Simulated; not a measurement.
## Li₇NbO₆, space group R3: a dry run that shows the plan, step by step

Computed with an electronic-structure code through its Python package.

Notebook, run cell by cell (the value of a cell's last expression is shown):

```python
import warnings

import dft
```

```python
warnings.simplefilter("ignore", dft.DeckWarning)
```

```python
cell = (
    dft.Lattice.of((2.80517, 1.61956, 4.92475), (-2.80517, 1.61956, 4.92475), (0.0, -3.23913, 4.92475))
    .atom("Li", (0.49343, 0.72553, 0.12375))
    .atom("Li", (0.2356, 0.93148, 0.48928))
    .atom("Li", (0.93148, 0.48928, 0.2356))
    .atom("Li", (0.65463, 0.65463, 0.65463))
    .atom("Li", (0.12375, 0.49343, 0.72553))
    .atom("Li", (0.72553, 0.12375, 0.49343))
    .atom("Li", (0.48928, 0.2356, 0.93148))
    .atom("Nb", (0.00021, 0.00021, 0.00021))
    .atom("O", (0.63934, 0.88424, 0.2308))
    .atom("O", (0.0716, 0.79532, 0.37572))
    .atom("O", (0.79532, 0.37572, 0.0716))
    .atom("O", (0.2308, 0.63934, 0.88424))
    .atom("O", (0.88424, 0.2308, 0.63934))
    .atom("O", (0.37572, 0.0716, 0.79532))
)
```

```python
cell.resolved().sites[-1]
```

    Site(symbol='O', position=(0.37572, 0.0716, 0.79532), moment=None, axis=None, held=None, saved=None)

```python
model = (
    cell.calculation()
    .functional("r2scan")
    .basis(380, xc_grid=1)
    .accuracy("high")
    .kpoints(3, 3, 3, center="gamma")
    .occupations("fixed")
    .scf(max_iterations=100, extra_bands=12)
)
session = model.session()
print("features:", ", ".join(session.active_features))
print("SCF threshold (eV):", session.dr2_threshold)
planned = session.plan(dry_run=True)
told = planned.describe()
for name in ("ecut_ev", "ecutrho_ev", "n_bands", "nominal_top_band", "n_pw_range", "fft_dense", "fft_smooth", "n_sym_ops", "cell_volume_ang3"):
    print(f"{name:18s} {told[name]}")
print("irreducible k-points and weights")
for k, weight in zip(told.kpoints_frac, told.kweights):
    print(f"  {k[0]:8.4f} {k[1]:8.4f} {k[2]:8.4f}  {weight:.5f}")
```

    features: AnyPaw, Paw, Mgga, R2scan, StepOccupations
    SCF threshold (eV): 1e-07
    ecut_ev            380.0
    ecutrho_ev         1520.0
    n_bands            47
    nominal_top_band   35
    n_pw_range         [2236, 2273]
    fft_dense          [45, 45, 45]
    fft_smooth         [40, 40, 40]
    n_sym_ops          3
    cell_volume_ang3   134.24328183336002
    irreducible k-points and weights
        0.0000   0.0000   0.0000  0.03704
        0.0000   0.0000   0.3333  0.22222
        0.0000   0.3333   0.3333  0.22222
        0.0000   0.3333  -0.3333  0.22222
        0.3333   0.3333   0.3333  0.07407
        0.3333   0.3333  -0.3333  0.22222

The structure comes from a database and needn't be a stable phase.

The run behind this (14 atoms in its input) took 1.2 s of wall time on one thread of Intel Xeon Platinum 8259CL (Skylake/Cascade Lake). The host was shared, so the time is rough. The program was a development build.
